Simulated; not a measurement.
GdMg (Pm-3m); parallel moments.

```xyz
4
Lattice="3.8240 0.0000 0.0000 0.0000 3.8240 0.0000 0.0000 0.0000 7.6480" Properties=species:S:1:pos:R:3 pbc="T T T"
Gd    0.0000    0.0000    0.0000
Gd    0.0000    0.0000    3.8240
Mg    1.9120    1.9120    1.9120
Mg    1.9120    1.9120    5.7360
```

The source of the geometry is a structure as deposited in COD, repeated to hold the magnetic orders; atoms and cell stay fixed.

Functional, mesh and filling: PBE, 8×8×4 k mesh, Fermi–Dirac smearing of 0.05 eV. PAW means the program on its default frozen-core files. Site moments are integrated in spheres about the atoms. Start moments (μB): Gd1 7, Gd2 7.

Iteration by iteration:

```
iteration  Harris–Foulkes energy less the last (meV)  density residual (eV)   M (μB)  ∫|m| (μB)
        1                                    382.987                3.6e-01  14.3610    14.3659
        2                                    287.529                2.9e-01  14.4444    14.4503
        3                                     43.362                4.5e-02  14.7675    14.7754
        4                                      4.899                5.5e-03  15.0378    15.0452
        5                                      0.983                6.1e-04  15.0756    15.0817
        6                                      0.034                1.5e-04  15.1179    15.1233
        7                                     -0.056                1.9e-05  15.1350    15.1402
        8                                      0.001                4.1e-07  15.1447    15.1496
        9                                      0.000                5.6e-08  15.1437    15.1486
       10                                      0.000                5.2e-09  15.1431    15.1481
```

Site moments (μB): Gd1 7.19, Gd2 7.19, Mg3 0.03, Mg4 0.03. Cell moment 15.14 μB.

Without U a semilocal functional puts the f levels too near the Fermi level, which can change moments and the order of magnetic states; site and cell moments are spin moments. Spin–orbit coupling is left out although heavy atoms are present. With open f shells a run can end in a state that isn't the lowest. None of this fixes the real material's magnetic order: only patterns that fit the cell were computed, at zero temperature, with a functional that can overstate moments.

The run behind this (4 atoms in its input) took 24 s of wall time on 2 threads of Arm Neoverse V1, with a peak memory of 0.59 GiB. Command: `dft run input.yaml --threads 2 --pin off --max-ram 6144MiB --backend cpu --events-out ev --progress --plain --runs-dir out`. The host was shared with other jobs. The program was a development build.
